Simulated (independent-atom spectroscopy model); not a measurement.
## YI₃: microprobe k-ratios

Material: YI₃, density 4.617 g/cm³ (from a cell in the Crystallography Open Database). k-ratios are calculated against notional pure-element standards by Monte Carlo with 8000 tracks; absorption is included, secondary fluorescence is not, and H to Be give no line.

Beam 10 keV at normal incidence, take-off angle 40°.

```tsv
line	mass share (%)	k-ratio	k / mass fraction	escaping fraction	mean depth (nm)
Y Lα	18.9	0.177	0.94	0.78	190
I Lα	81.1	0.789	0.97	0.95	160
```

Run: 0.46 s of CPU time on 1 thread of Intel(R) Xeon(R) Processor @ 2.60GHz (shared host), peak memory 0.87 GiB. The time includes the standards where they had not yet been cached.
